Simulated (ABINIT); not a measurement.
A run of ABINIT 10.8.3 (patched build):

The input run.abi:

```
pp_dirpath "./"
pseudos "Hg.GGA_PBE-JTH.xml, S.GGA_PBE-JTH.xml"

acell 3*1.0 Angstrom
rprim
     0.0000000000     2.9258500000     2.9258500000
     2.9258500000     0.0000000000     2.9258500000
     2.9258500000     2.9258500000     0.0000000000
ntypat 2
znucl 80 16
natom 2
typat 1 2
xcart
     0.0000000000     0.0000000000     0.0000000000
     8.2935827726     8.2935827726     8.2935827726

ecut 24.0
pawecutdg 46.0

kptopt 1
ngkpt 10 10 10
nshiftk 1
shiftk 0.0 0.0 0.0

ixc -497498
usekden 1
pawxcdev 0

nband 13
occopt 3
tsmear 0.05 eV

nstep 100
tolvrs 1.0e-7

iomode 3
prtwf 0
prtden 0
prteig 0
prtebands 0
enunit 2
```

Potentials or basis: JTH PAW PBE v2.0.

Run with:

```sh
$ abinit run.abi > log 2>&1
```

Hardware: 1 thread of Arm Neoverse V1, with other jobs on the host.

Estimate the wall time of this run.

Wall time 4.4 min on 1 thread of Arm Neoverse V1 (shared host), peak memory 0.18 GiB. Counts: scf iterations 21, k points 47, bands 13, plane waves 1916.
